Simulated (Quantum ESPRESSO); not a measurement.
# BP (F-43m) in Quantum ESPRESSO: notebook, part 2 of 3

Quantum ESPRESSO 7.5. The steps go on from the part before.

**3. Phonons, PBE, collinear spin, ferromagnetic start**

File pw.in:

```
&CONTROL
  calculation = 'scf'
  prefix = 'pwscf'
  outdir = './tmp'
  pseudo_dir = './pseudo'
  tprnfor = .true.
  tstress = .true.
  disk_io = 'low'
/
&SYSTEM
  ibrav = 0
  nat = 2
  ntyp = 2
  ecutwfc = 52
  ecutrho = 312
  nbnd = 12
  occupations = 'smearing'
  smearing = 'fd'
  degauss = 0.00367493
  nspin = 2
  starting_magnetization(1) = 0.1
  starting_magnetization(2) = 0
/
&ELECTRONS
  conv_thr = 4d-10
  electron_maxstep = 120
  mixing_beta = 0.3
/
ATOMIC_SPECIES
P     30.9738 P.GGA_PBE-JTH.UPF
B     10.8100 B.GGA_PBE-JTH.UPF
CELL_PARAMETERS angstrom
   0.0000000000    2.2690000000    2.2690000000
   2.2690000000    0.0000000000    2.2690000000
   2.2690000000    2.2690000000    0.0000000000
ATOMIC_POSITIONS angstrom
P      3.4035000000    3.4035000000    3.4035000000
B      0.0000000000    0.0000000000    0.0000000000
K_POINTS automatic
4 4 4 1 1 1
```

File relax.in:

```
&CONTROL
  calculation = 'vc-relax'
  prefix = 'pwscf'
  outdir = './tmp'
  pseudo_dir = './pseudo'
  tprnfor = .true.
  tstress = .true.
  disk_io = 'low'
  nstep = 40
  forc_conv_thr = 0.0001
  etot_conv_thr = 1d-06
/
&SYSTEM
  ibrav = 0
  nat = 2
  ntyp = 2
  ecutwfc = 52
  ecutrho = 312
  nbnd = 12
  occupations = 'smearing'
  smearing = 'fd'
  degauss = 0.00367493
  nspin = 2
  starting_magnetization(1) = 0.1
  starting_magnetization(2) = 0
/
&ELECTRONS
  conv_thr = 4d-10
  electron_maxstep = 120
  mixing_beta = 0.3
/
&IONS
  ion_dynamics = 'bfgs'
/
&CELL
  cell_dynamics = 'bfgs'
  press = 0
  press_conv_thr = 0.2
/
ATOMIC_SPECIES
P     30.9738 P.GGA_PBE-JTH.UPF
B     10.8100 B.GGA_PBE-JTH.UPF
CELL_PARAMETERS angstrom
   0.0000000000    2.2690000000    2.2690000000
   2.2690000000    0.0000000000    2.2690000000
   2.2690000000    2.2690000000    0.0000000000
ATOMIC_POSITIONS angstrom
P      3.4035000000    3.4035000000    3.4035000000
B      0.0000000000    0.0000000000    0.0000000000
K_POINTS automatic
4 4 4 1 1 1
```

File scf2.in:

```
&CONTROL
  calculation = 'scf'
  prefix = 'pwscf'
  outdir = './tmp'
  pseudo_dir = './pseudo'
  tprnfor = .true.
  tstress = .true.
  disk_io = 'low'
/
&SYSTEM
  ibrav = 0
  nat = 2
  ntyp = 2
  ecutwfc = 52
  ecutrho = 312
  nbnd = 12
  occupations = 'fixed'
  nspin = 2
  starting_magnetization(1) = 0.1
  starting_magnetization(2) = 0
  tot_magnetization = 0
/
&ELECTRONS
  conv_thr = 1d-13
  electron_maxstep = 120
  mixing_beta = 0.3
  startingpot = 'file'
  startingwfc = 'file'
/
ATOMIC_SPECIES
P     30.9738 P.GGA_PBE-JTH.UPF
B     10.8100 B.GGA_PBE-JTH.UPF
CELL_PARAMETERS angstrom
   0.0000000000    2.2740993825    2.2740993825
   2.2740993825    0.0000000000    2.2740993825
   2.2740993825    2.2740993825    0.0000000000
ATOMIC_POSITIONS angstrom
P      3.4111490738    3.4111490737    3.4111490737
B      0.0000000000    0.0000000000    0.0000000000
K_POINTS automatic
4 4 4 1 1 1
```

File ph.in:

```
phonons of BP
&INPUTPH
  prefix = 'pwscf'
  outdir = './tmp'
  tr2_ph = 1d-18
  fildyn = 'dyn'
  niter_ph = 90
  alpha_mix(1) = 0.7
  epsil = .true.
/
0.0000000000 0.0000000000 0.0000000000
```

File dynmat.in:

```
&INPUT
  fildyn = 'dyn'
  asr = 'crystal'
  lperm = .true.
  filout = 'dynmat.disp'
  fileig = 'dynmat.eig'
/
```

File dynmat_lo.in:

```
&INPUT
  fildyn = 'dyn'
  asr = 'crystal'
  filout = 'dynmat_lo.disp'
  fileig = 'dynmat_lo.eig'
  q(1) = 0
  q(2) = 0
  q(3) = 1
/
```

File relax_v0.99.in:

```
&CONTROL
  calculation = 'relax'
  prefix = 'pwscf'
  outdir = './tmp'
  pseudo_dir = './pseudo'
  tprnfor = .true.
  tstress = .true.
  disk_io = 'low'
  nstep = 30
  forc_conv_thr = 0.0001
  etot_conv_thr = 1d-06
/
&SYSTEM
  ibrav = 0
  nat = 2
  ntyp = 2
  ecutwfc = 52
  ecutrho = 312
  nbnd = 12
  occupations = 'fixed'
  nspin = 2
  starting_magnetization(1) = 0.1
  starting_magnetization(2) = 0
  tot_magnetization = 0
/
&ELECTRONS
  conv_thr = 1d-13
  electron_maxstep = 120
  mixing_beta = 0.3
/
&IONS
  ion_dynamics = 'bfgs'
/
ATOMIC_SPECIES
P     30.9738 P.GGA_PBE-JTH.UPF
B     10.8100 B.GGA_PBE-JTH.UPF
CELL_PARAMETERS angstrom
   0.0000000000    2.2664936421    2.2664936421
   2.2664936421    0.0000000000    2.2664936421
   2.2664936421    2.2664936421    0.0000000000
ATOMIC_POSITIONS angstrom
P      3.3997404631    3.3997404631    3.3997404631
B      0.0000000000    0.0000000000    0.0000000000
K_POINTS automatic
4 4 4 1 1 1
```

File ph_v0.99.in:

```
phonons at 0.99 of the volume
&INPUTPH
  prefix = 'pwscf'
  outdir = './tmp'
  tr2_ph = 1d-18
  fildyn = 'dyn_v0.99'
  niter_ph = 90
  alpha_mix(1) = 0.7
/
0.0000000000 0.0000000000 0.0000000000
```

File relax_v1.01.in:

```
&CONTROL
  calculation = 'relax'
  prefix = 'pwscf'
  outdir = './tmp'
  pseudo_dir = './pseudo'
  tprnfor = .true.
  tstress = .true.
  disk_io = 'low'
  nstep = 30
  forc_conv_thr = 0.0001
  etot_conv_thr = 1d-06
/
&SYSTEM
  ibrav = 0
  nat = 2
  ntyp = 2
  ecutwfc = 52
  ecutrho = 312
  nbnd = 12
  occupations = 'fixed'
  nspin = 2
  starting_magnetization(1) = 0.1
  starting_magnetization(2) = 0
  tot_magnetization = 0
/
&ELECTRONS
  conv_thr = 1d-13
  electron_maxstep = 120
  mixing_beta = 0.3
/
&IONS
  ion_dynamics = 'bfgs'
/
ATOMIC_SPECIES
P     30.9738 P.GGA_PBE-JTH.UPF
B     10.8100 B.GGA_PBE-JTH.UPF
CELL_PARAMETERS angstrom
   0.0000000000    2.2816545855    2.2816545855
   2.2816545855    0.0000000000    2.2816545855
   2.2816545855    2.2816545855    0.0000000000
ATOMIC_POSITIONS angstrom
P      3.4224818782    3.4224818782    3.4224818782
B      0.0000000000    0.0000000000    0.0000000000
K_POINTS automatic
4 4 4 1 1 1
```

File ph_v1.01.in:

```
phonons at 1.01 of the volume
&INPUTPH
  prefix = 'pwscf'
  outdir = './tmp'
  tr2_ph = 1d-18
  fildyn = 'dyn_v1.01'
  niter_ph = 90
  alpha_mix(1) = 0.7
/
0.0000000000 0.0000000000 0.0000000000
```

Potentials or basis: JTH 2.0 PBE.

Run with:

```sh
$ OMP_NUM_THREADS=1 pw.x -in pw.in > pw.out
$ OMP_NUM_THREADS=1 pw.x -in relax.in > relax.out
$ OMP_NUM_THREADS=1 pw.x -in scf2.in > scf2.out
$ OMP_NUM_THREADS=1 ph.x -in ph.in > ph.out
$ OMP_NUM_THREADS=1 dynmat.x -in dynmat.in > dynmat.out
$ OMP_NUM_THREADS=1 dynmat.x -in dynmat_lo.in > dynmat_lo.out
$ OMP_NUM_THREADS=1 pw.x -in relax_v0.99.in > relax_v0.99.out
$ OMP_NUM_THREADS=1 ph.x -in ph_v0.99.in > ph_v0.99.out
$ OMP_NUM_THREADS=1 pw.x -in relax_v1.01.in > relax_v1.01.out
$ OMP_NUM_THREADS=1 ph.x -in ph_v1.01.in > ph_v1.01.out
```

pw.out:

```text
This program is part of the open-source Quantum ESPRESSO suite
     for quantum simulation of materials; please cite
         "P. Giannozzi et al., J. Phys.:Condens. Matter 21 395502 (2009);
         "P. Giannozzi et al., J. Phys.:Condens. Matter 29 465901 (2017);
         "P. Giannozzi et al., J. Chem. Phys. 152 154105 (2020);
     in publications or presentations arising from this work. More details at

     file P.GGA_PBE-JTH.UPF: wavefunction(s)  0S 0P renormalized
     file B.GGA_PBE-JTH.UPF: wavefunction(s)  2S 0S 2P 0P renormalized
     Message from routine setup:
     using ibrav=0 with symmetry is DISCOURAGED, use correct ibrav instead

     G-vector sticks info
     --------------------
     sticks:   dense  smooth     PW     G-vecs:    dense   smooth      PW
     Sum         793     517    163                14649     7943    1411

     Using Slab Decomposition

     bravais-lattice index     =            0
     lattice parameter (alat)  =       6.0638  a.u.
     unit-cell volume          =     157.6631 (a.u.)^3
     number of atoms/cell      =            2
     number of atomic types    =            2
     number of electrons       =         8.00
     number of Kohn-Sham states=           12
[... 322 lines left out ...]
     smearing contrib. (-TS)   =      -0.00000000 Ry
     internal energy E=F+TS    =     -67.05793521 Ry

     The total energy is F=E-TS. E is the sum of the following terms:
     one-electron contribution =       7.26832629 Ry
     hartree contribution      =       1.25950114 Ry
     xc contribution           =      -6.63984755 Ry
     ewald contribution        =     -20.98323954 Ry
     one-center paw contrib.   =     -47.96267555 Ry

     total magnetization       =     0.00 Bohr mag/cell
     absolute magnetization    =     0.00 Bohr mag/cell

     convergence has been achieved in  10 iterations

     negative rho (up, down):  4.025E-04 4.025E-04

     Forces acting on atoms (cartesian axes, Ry/au):

     atom    1 type  1   force =     0.00000000    0.00000000   -0.00000000
     atom    2 type  2   force =     0.00000000   -0.00000000    0.00000000

     Total force =     0.000000     Total SCF correction =     0.000000

     Computing stress (Cartesian axis) and pressure

     negative rho (up, down):  4.025E-04 4.025E-04
          total   stress  (Ry/bohr**3)                   (kbar)     P=       11.09
   0.00007538   0.00000000   0.00000000           11.09        0.00        0.00
   0.00000000   0.00007538   0.00000000            0.00       11.09        0.00
   0.00000000   0.00000000   0.00007538            0.00        0.00       11.09

=------------------------------------------------------------------------------=
   JOB DONE.
=------------------------------------------------------------------------------=
```

scf2.out:

```text
This program is part of the open-source Quantum ESPRESSO suite
     for quantum simulation of materials; please cite
         "P. Giannozzi et al., J. Phys.:Condens. Matter 21 395502 (2009);
         "P. Giannozzi et al., J. Phys.:Condens. Matter 29 465901 (2017);
         "P. Giannozzi et al., J. Chem. Phys. 152 154105 (2020);
[... 278 lines left out ...]
  -0.00000000   0.00000009   0.00000000           -0.00        0.01        0.00
  -0.00000000   0.00000000   0.00000009           -0.00        0.00        0.01

=------------------------------------------------------------------------------=
   JOB DONE.
=------------------------------------------------------------------------------=
```

Run time: 5 min. Hardware: 1 thread of Arm Neoverse V2, shared host; peak memory 0.11 GiB.

What came out:

```
Free energy                                             : -912.3703 eV
Relaxed volume                                          : 11.76 Å³/atom
Relaxed cell                                            : a = 3.216 Å, b = 3.216 Å, c = 3.216 Å, α = 60.00°, β = 60.00°, γ = 60.00°
Space group after relaxing (to 0.05 Å)                  : F-43m (No. 216)
Pressure after relaxing                                 : 0.0 GPa
Net moment                                              : 0.00 μB per cell
Absolute moment                                         : 0.00 μB per cell
Valence electrons inside the program's atomic spheres   : P 1.86; B 1.81
Electronic dielectric tensor (diagonal)                 : 9.35
Born charges (mean of the diagonal)                     : P +0.46; B -0.50 e
Highest phonon frequency at Γ, LO-TO splitting left out : 800 cm⁻¹
Static dielectric tensor (diagonal)                     : 9.44
```

Step by step:
| step | energy change (eV) | largest force (eV/Å) | pressure (GPa) | volume (Å³) |
| --- | --- | --- | --- | --- |
| 1 | 0.0000 | 0.0000 | 1.11 | 23.36 |
| 2 | -0.0005 | 0.0000 | 0.18 | 23.50 |
| 3 | -0.0005 | 0.0000 | 0.00 | 23.52 |
| 4 | -0.0005 | 0.0000 | 0.00 | 23.52 |
| 5 | -0.0005 | 0.0000 | 0.00 | 23.52 |

Final structure:
```xyz
2
Lattice="0.0000 2.2741 2.2741 2.2741 0.0000 2.2741 2.2741 2.2741 0.0000" Properties=species:S:1:pos:R:3 pbc="T T T"
P     3.4111    3.4111    3.4111
B     0.0000    0.0000    0.0000
```

Phonon frequencies in cm⁻¹ (negative: imaginary):
| q point | frequencies |
| --- | --- |
| (0.000, 0.000, 0.000) | -2 -2 -2 800 800 800 |

Electronic dielectric tensor:
```
9.35 0.00 0.00
0.00 9.35 0.00
0.00 0.00 9.35
```

Born effective charge tensors (e):
atom 1, P
```
0.46 0.00 0.00
0.00 0.46 0.00
0.00 0.00 0.46
```
atom 2, B
```
-0.50  0.00  0.00
 0.00 -0.50  0.00
 0.00  0.00 -0.50
```

Mode Grüneisen parameters of phonons at Γ, in order of frequency: n/a, n/a, n/a, 1.01, 1.01, 1.01

Optical modes at Γ, degenerate ones joined, polar ones without the macroscopic field:
```tsv
cm⁻¹	components	symmetry	active in	IR intensity, summed ((D/Å)²/amu)
800	3	T2	IR and Raman	1.99
```

Zone-centre frequencies without and with the macroscopic field along z (cm⁻¹):
|  | optical modes in rising order |
| --- | --- |
| without | 800 800 800 |
| with the field | 800 800 804 |

Static dielectric tensor, electrons and zone-centre modes:
```
9.44 0.00 0.00
0.00 9.44 0.00
0.00 0.00 9.44
```

Frequencies at 99 % and 101 % of the volume (pressures 1.7 and -1.6 GPa), ions relaxed:
```
mode  99 % (cm⁻¹)  101 % (cm⁻¹)  Grüneisen parameter
   4        808.0         791.8                 1.01
   5        808.0         791.8                 1.01
   6        808.0         791.8                 1.01
```

Caveat: the k mesh is coarse (spacing up to 0.60 Å⁻¹), so the values aren't converged; the mesh is thin for the dielectric tensor, Born charges and intensities, which usually come out too large.

(Part 2 of 3 ends here.)
